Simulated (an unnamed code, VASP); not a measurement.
# SiC (P6_3mc): VASP beside the unnamed code

Wanted: the spread between two codes on one cell, functional and k mesh. The cell is taken from a series of runs on this material, whose earlier steps may have relaxed, scaled, displaced or heated it; both programs get it as it stands.

Main program and level: unnamed code; plane waves, with VASP 6.6.1 beside it; PBEsol.

## Step 1: Set-up

The structure is hexagonal, space group P6_3mc (No. 186). The conventional cell has a = 3.077 Å, b = 3.077 Å, c = 15.098 Å, α = 90.00°, β = 90.00°, γ = 120.00°. Si has 4 C at 1.88 to 1.89 Å nearest. Nearest to Si lie 4 C at 1.88 to 1.89 Å. Nearest to Si lie 4 C at 1.89 Å. Nearest to C lie 4 Si at 1.88 to 1.89 Å. C has 4 Si at 1.88 to 1.89 Å nearest. C has 4 Si at 1.89 Å nearest. Farther neighbours are not listed.

Coordinates:

```cif
data_structure
_symmetry_space_group_name_H-M 'P6_3mc'
_symmetry_Int_Tables_number 186
_cell_length_a 3.0766
_cell_length_b 3.0766
_cell_length_c 15.0981
_cell_angle_alpha 90.000
_cell_angle_beta 90.000
_cell_angle_gamma 120.000
_cell_volume 123.77
loop_
_atom_site_label
_atom_site_type_symbol
_atom_site_symmetry_multiplicity
_atom_site_Wyckoff_symbol
_atom_site_fract_x
_atom_site_fract_y
_atom_site_fract_z
_atom_site_occupancy
Si1 Si 2 b 0.33333 0.66667 0.83299 1
Si2 Si 2 b 0.66667 0.33333 0.66650 1
Si3 Si 2 a 0.00000 0.00000 0.49973 1
C1 C 2 a 0.00000 0.00000 0.87437 1
C2 C 2 b 0.33333 0.66667 0.70800 1
C3 C 2 b 0.66667 0.33333 0.54152 1
```

## Step 2: VASP: relaxation of cell and atoms, PBEsol

The relaxed volume is the usual yardstick between codes: in a stiff, nearly cubic crystal its relative difference is about their pressure difference at one cell divided by the bulk modulus.

Lines of VASP's logs that name or quote its potential files are left out.

INCAR

```
SYSTEM = SiC
PREC = Accurate
ENCUT = 600
EDIFF = 1E-07
NELM = 120
ISMEAR = 0
SIGMA = 0.01
LREAL = .FALSE.
ALGO = Normal
GGA = PS
NBANDS = 36
LORBIT = 11
LWAVE = .FALSE.
LCHARG = .FALSE.
ISIF = 3
IBRION = 2
NSW = 80
EDIFFG = -0.005
LASPH = .TRUE.
GGA_COMPAT = .FALSE.
NELMIN = 4
EFERMI = MIDGAP
KPAR = 2
```

POSCAR

```
SiC
1.0
    3.0766210000      0.0000000000      0.0000000000
   -1.5383110000      2.6644320000      0.0000000000
    0.0000000000      0.0000000000     15.0980840000
Si C
6 6
Direct
    0.3333335501      0.6666667751      0.8329861590
    0.6666668835      0.3333334417      0.3329861590
    0.6666668835      0.3333334417      0.6665005970
    0.3333335501      0.6666667751      0.1665005970
    0.0000002168      0.0000001084      0.4997294359
    0.0000002168      0.0000001084      0.9997294359
    0.0000002168      0.0000001084      0.8743664428
    0.0000002168      0.0000001084      0.3743664428
    0.3333335501      0.6666667751      0.7079967895
    0.6666668835      0.3333334417      0.2079967895
    0.6666668835      0.3333334417      0.5415216262
    0.3333335501      0.6666667751      0.0415216262
```

KPOINTS

```
Automatic mesh
0
Gamma
10 10 2
0 0 0
```

Potentials, in the order of the species: Si and C (PBE family, release 64).

Launch:

```bash
$ mpirun -np 2 vasp_std
```

Numbers of over 12 decimals in the logs are rounded to 6 here.

The log of the run:

```text
[banner, memory and clock lines left out]
running    2 mpi-ranks, on    1 nodes
 distrk:  each k-point on    1 cores,    2 groups
 distr:  one band on    1 cores,    1 groups

 POSCAR found type information on POSCAR SiC
 POSCAR found :  2 types and      12 ions
|                                                                             |
|               ----> ADVICE to this user running VASP <----                  |
|                                                                             |
|     You enforced a specific xc type in the INCAR file but a different       |
|     [... a line on the potential file left out ...]
|     I HOPE YOU KNOW WHAT YOU ARE DOING!                                     |
|                                                                             |

 LDA part: xc-table for (Slater+PW92), standard interpolation
 POSCAR, INCAR and KPOINTS ok, starting setup
 FFT: planning ... GRIDC
 FFT: planning ... GRID_SOFT
 FFT: planning ... GRID
 WAVECAR not read
 entering main loop
       N       E                     dE             d eps       ncg     rms          rms(c)
DAV:   1     0.137675736878E+03    0.13768E+03   -0.23816E+04  2016   0.134E+03
DAV:   2    -0.930604458721E+02   -0.23074E+03   -0.21678E+03  2628   0.223E+02
DAV:   3    -0.106134608521E+03   -0.13074E+02   -0.12978E+02  2640   0.497E+01
DAV:   4    -0.106333999764E+03   -0.19939E+00   -0.19898E+00  2560   0.698E+00
DAV:   5    -0.106338056077E+03   -0.40563E-02   -0.40528E-02  2576   0.962E-01    0.215E+01
DAV:   6    -0.959533568960E+02    0.10385E+02   -0.29652E+01  2480   0.200E+01    0.977E+00
DAV:   7    -0.955957860204E+02    0.35757E+00   -0.30576E+00  2660   0.665E+00    0.396E+00
DAV:   8    -0.955204534738E+02    0.75333E-01   -0.21061E-01  2436   0.181E+00    0.118E+00
DAV:   9    -0.955101873541E+02    0.10266E-01   -0.26179E-02  2540   0.710E-01    0.169E-01
DAV:  10    -0.955105045305E+02   -0.31718E-03   -0.15406E-03  2480   0.177E-01    0.864E-02
DAV:  11    -0.955105302432E+02   -0.25713E-04   -0.11417E-04  2556   0.598E-02    0.143E-02
DAV:  12    -0.955105294545E+02    0.78862E-06   -0.77156E-06  2456   0.129E-02    0.778E-03
DAV:  13    -0.955105300537E+02   -0.59919E-06   -0.16959E-06  2528   0.548E-03    0.277E-03
DAV:  14    -0.955105300405E+02    0.13262E-07   -0.14759E-07  1760   0.218E-03
   1 F= -.95510530E+02 E0= -.95510530E+02  d E =-.955105E+02
 curvature:   0.00 expect dE= 0.000E+00 dE for cont linesearch  0.000E+00
 trial: gam= 0.00000 g(F)=  0.554E-05 g(S)=  0.331E-02 ort = 0.000E+00 (trialstep = 0.100E+01)
 search vector abs. value=  0.332E-02
 bond charge predicted
       N       E                     dE             d eps       ncg     rms          rms(c)
DAV:   1    -0.955118040192E+02   -0.12740E-02   -0.54873E-02  2304   0.123E+00    0.282E-01
DAV:   2    -0.955107179023E+02    0.10861E-02   -0.23040E-03  2424   0.210E-01    0.139E-01
DAV:   3    -0.955104338494E+02    0.28405E-03   -0.79879E-04  2412   0.110E-01    0.261E-02
DAV:   4    -0.955104042521E+02    0.29597E-04   -0.68867E-05  2528   0.333E-02    0.125E-02
DAV:   5    -0.955103966958E+02    0.75563E-05   -0.63271E-06  2296   0.102E-02    0.103E-02
DAV:   6    -0.955103954221E+02    0.12737E-05   -0.46882E-07  2640   0.290E-03    0.290E-03
DAV:   7    -0.955103943607E+02    0.10614E-05   -0.50380E-07  2236   0.263E-03    0.103E-03
DAV:   8    -0.955103943721E+02   -0.11357E-07   -0.15052E-08  1308   0.599E-04
   2 F= -.95510394E+02 E0= -.95510394E+02  d E =0.135668E-03
 trial-energy change:    0.000136  1 .order    0.000108   -0.003318    0.003533
 step:   0.4782(harm=  0.4843)  dis= 0.00009  next Energy=   -95.511320 (dE=-0.790E-03)
 bond charge predicted
       N       E                     dE             d eps       ncg     rms          rms(c)
DAV:   1    -0.955116818814E+02   -0.12875E-02   -0.14995E-02  2280   0.643E-01    0.148E-01
DAV:   2    -0.955113942490E+02    0.28763E-03   -0.63567E-04  2424   0.110E-01    0.725E-02
DAV:   3    -0.955113251072E+02    0.69142E-04   -0.21529E-04  2376   0.574E-02    0.136E-02
DAV:   4    -0.955113185991E+02    0.65082E-05   -0.18269E-05  2504   0.172E-02    0.651E-03
DAV:   5    -0.955113183061E+02    0.29300E-06   -0.17030E-06  2296   0.530E-03    0.542E-03
DAV:   6    -0.955113188133E+02   -0.50724E-06   -0.11340E-07  1552   0.154E-03    0.171E-03
DAV:   7    -0.955113190520E+02   -0.23870E-06   -0.17441E-07  1384   0.162E-03    0.384E-04
DAV:   8    -0.955113190439E+02    0.81200E-08   -0.22236E-08  1244   0.695E-04
   3 F= -.95511319E+02 E0= -.95511319E+02  d E =-.789003E-03
 curvature:  -0.24 expect dE=-0.485E-06 dE for cont linesearch -0.437E-07
 trial: gam=-0.00677 g(F)=  0.181E-05 g(S)=  0.191E-06 ort = 0.245E-04 (trialstep = 0.896E+00)
 search vector abs. value=  0.182E-05
 reached required accuracy - stopping structural energy minimisation
```

From OUTCAR (step 2):

```text
ion  position               nearest neighbor table
   1  0.333  0.667  0.833-   7 1.88   7 1.88   7 1.88   9 1.89   3 3.08   3 3.08   3 3.08   6 3.08
                             6 3.08   6 3.08
   2  0.667  0.333  0.333-   8 1.88   8 1.88   8 1.88  10 1.89   4 3.08   4 3.08   4 3.08   5 3.08
                             5 3.08   5 3.08
   3  0.667  0.333  0.667-   9 1.88   9 1.88   9 1.88  11 1.89   1 3.08   1 3.08   1 3.08   5 3.08
                             5 3.08   5 3.08
   4  0.333  0.667  0.167-  10 1.88  10 1.88  10 1.88  12 1.89   2 3.08   2 3.08   2 3.08   6 3.08
                             6 3.08   6 3.08
   5  0.000  0.000  0.500-  11 1.89  11 1.89  11 1.89   8 1.89   2 3.08   2 3.08   2 3.08   3 3.08
                             3 3.08   3 3.08
   6  0.000  0.000  1.000-  12 1.89  12 1.89  12 1.89   7 1.89   1 3.08   1 3.08   1 3.08   4 3.08
                             4 3.08   4 3.08
   7  0.000  0.000  0.874-   1 1.88   1 1.88   1 1.88   6 1.89
   8  0.000  0.000  0.374-   2 1.88   2 1.88   2 1.88   5 1.89
   9  0.333  0.667  0.708-   3 1.88   3 1.88   3 1.88   1 1.89
  10  0.667  0.333  0.208-   4 1.88   4 1.88   4 1.88   2 1.89
  11  0.667  0.333  0.542-   5 1.89   5 1.89   5 1.89   3 1.89
  12  0.333  0.667  0.042-   6 1.89   6 1.89   6 1.89   4 1.89

  LATTYP: Found a hexagonal cell.
 ALAT       =     3.0766210000
 C/A-ratio  =     4.9073590800

 Subroutine GETGRP returns: Found 12 space group operations
 (whereof  6 operations were pure point group operations)

The static configuration has the point symmetry C_3v.
 The point group associated with its full space group is C_6v.

 Found     28 irreducible k-points:

   k-points           NKPTS =     28   k-points in BZ     NKDIM =     28   number of bands    NBANDS=     36

   dimension x,y,z NGX =    28 NGY =   28 NGZ =  126
   dimension x,y,z NGXF=    56 NGYF=   56 NGZF=  252

   ENCUT  =  600.0 eV  44.10 Ry    6.64 a.u.   6.14  6.14 30.15*2*pi/ulx,y,z

   NELECT =      48.0000    total number of electrons

 k-points in reciprocal lattice and weights: Automatic mesh
   0.00000000  0.00000000  0.00000000       0.005
   0.10000000  0.00000000  0.00000000       0.030
   0.20000000  0.00000000  0.00000000       0.030
   0.30000000  0.00000000  0.00000000       0.030
   0.40000000  0.00000000  0.00000000       0.030
   0.50000000  0.00000000  0.00000000       0.015
   0.10000000  0.10000000  0.00000000       0.030
   0.20000000  0.10000000  0.00000000       0.060
   0.30000000  0.10000000  0.00000000       0.060
[...]
0.40000000  0.20000000  0.50000000       0.030
   0.30000000  0.30000000  0.50000000       0.030

 average (electrostatic) potential at core
       1 -80.0901       2 -80.0901       3 -80.1072       4 -80.1072       5 -80.1557
       6 -80.1558       7 -44.9289       8 -44.9289       9 -44.9431      10 -44.9431
      11 -45.0044      12 -45.0044

 E-fermi :   9.0586

 k-point     1 :       0.0000    0.0000    0.0000
  band No.  band energies     occupation
    ...
     20       7.7992      2.00000
     21       7.7992      2.00000
     22       8.0655      2.00000
     23       8.1027      2.00000
     24       8.1027      2.00000
     25      13.2208      0.00000
     26      13.3894      0.00000
     27      13.7999      0.00000
     28      14.3111      0.00000
     29      14.3576      0.00000
    ...

 k-point     2 :       0.1000    0.0000    0.0000
  band No.  band energies     occupation
    ...
     20       7.4848      2.00000
     21       7.5807      2.00000
     22       7.6383      2.00000
     23       7.9547      2.00000
     24       8.0307      2.00000
     25      13.4812      0.00000
     26      13.7297      0.00000
     27      13.8832      0.00000
     28      14.3860      0.00000
     29      14.5412      0.00000
    ...

 k-point     3 :       0.2000    0.0000    0.0000
  band No.  band energies     occupation
    ...
     20       6.5580      2.00000
     21       7.1846      2.00000
     22       7.2187      2.00000
     23       7.6245      2.00000
     24       7.7560      2.00000
     25      12.2832      0.00000
     26      12.6268      0.00000
     27      12.8613      0.00000
     28      13.5336      0.00000
     29      14.1517      0.00000
    ...

  Total        0.0045800      0.0045800      0.0023696     -0.0000000     -0.0000000      0.0000000
  in kB        0.0591110      0.0591110      0.0305830     -0.0000000     -0.0000000      0.0000000
  external PRESSURE =       0.0496017 kB  Pullay stress =       0.0000000 kB

  energy-cutoff  :      600.00
  volume of cell :      124.14
      direct lattice vectors                 reciprocal lattice vectors
     3.079855356 -0.000000001  0.000000000     0.324690573  0.187460247 -0.000000000
    -1.539928179  2.667233035 -0.000000000     0.000000000  0.374920371 -0.000000000
     0.000000000  0.000000000 15.111873724     0.000000000  0.000000000  0.066173131

 POSITION                                       TOTAL-FORCE (eV/Angst)
 -----------------------------------------------------------------------------------
      0.00000      1.77816     12.58802        -0.000000     -0.000000      0.002500
      1.53993      0.88908      5.03208         0.000000      0.000000      0.002500
      1.53993      0.88908     10.07208         0.000000      0.000000      0.000749
      0.00000      1.77816      2.51614        -0.000000     -0.000000      0.000749
      0.00000      0.00000      7.55171         0.000000     -0.000000      0.000974
      0.00000      0.00000     15.10765        -0.000000      0.000000      0.000974
      0.00000      0.00000     13.21341        -0.000000      0.000000     -0.001424
      0.00000      0.00000      5.65747        -0.000000     -0.000000     -0.001424
      0.00000      1.77816     10.69920         0.000000      0.000000      0.000194
      1.53993      0.88908      3.14326        -0.000000     -0.000000      0.000194
      1.53993      0.88908      8.18337        -0.000000     -0.000000     -0.002993
      0.00000      1.77816      0.62743        -0.000000      0.000000     -0.002993
 -----------------------------------------------------------------------------------
    total drift:                               -0.000490     -0.000283      0.000270

  FREE ENERGIE OF THE ION-ELECTRON SYSTEM (eV)
  ---------------------------------------------------
  free  energy   TOTEN  =       -95.5113190439 eV

  energy  without entropy=      -95.5113190439  energy(sigma->0) =      -95.51131904

 reached required accuracy - stopping structural energy minimisation

 total charge
# of ion       s       p       d       tot
------------------------------------------
    1        0.709   0.970   0.000   1.679
    2        0.709   0.970   0.000   1.679
    3        0.708   0.973   0.000   1.682
    4        0.708   0.973   0.000   1.682
    5        0.708   0.971   0.000   1.680
    6        0.708   0.971   0.000   1.680
    7        0.832   1.701   0.000   2.532
    8        0.832   1.701   0.000   2.532
    9        0.831   1.700   0.000   2.532
   10        0.831   1.700   0.000   2.532
   11        0.831   1.699   0.000   2.531
   12        0.831   1.699   0.000   2.531
--------------------------------------------------
tot          9.241  16.030   0.000  25.271

[... 3 further parts left out ...]
```

CONTCAR:

```
SiC
   1.00000000000000
     3.0798553561047597   -0.0000000006069504    0.0000000000000000
    -1.5399281791036488    2.6672330350322739   -0.0000000000000000
     0.0000000000000000    0.0000000000000000   15.1118737242996701
  Si              C
     6     6
Direct
     0.3333335501000008    0.6666667750999977    0.8329885469808247
     0.6666668834999996    0.3333334416999989    0.3329885469808247
     0.6666668834999996    0.3333334416999989    0.6665011805508870
     0.3333335501000008    0.6666667750999977    0.1665011805508871
     0.0000002167999966    0.0000001084000019    0.4997204558141606
     0.0000002167999966    0.0000001084000019    0.9997204558141606
     0.0000002167999966    0.0000001084000019    0.8743724069165950
     0.0000002167999966    0.0000001084000019    0.3743724069165951
     0.3333335501000008    0.6666667750999977    0.7079992966158344
     0.6666668834999996    0.3333334416999989    0.2079992966158344
     0.6666668834999996    0.3333334416999989    0.5415191635217078
     0.3333335501000008    0.6666667750999977    0.0415191635217078
```

The run keeps the 12 symmetry operations of its start, so it cannot find a distortion of lower symmetry.

(Part 1 of 2 ends here.)

[Lines on the potential files, build, host, timing and source positions are cut from VASP's logs without a mark.]

[Logs are printed without paths, hosts, clocks, repeated set-up lines and the standing remarks that a program may print on its own settings, such as how far it seeks lower states.]

[Hosts, paths, dates, database ids (printed as entryN), source tags and the programs' standing remarks are cut or masked in the printed files.]

[VASP runs that did not converge can be left out without a line of their own.]
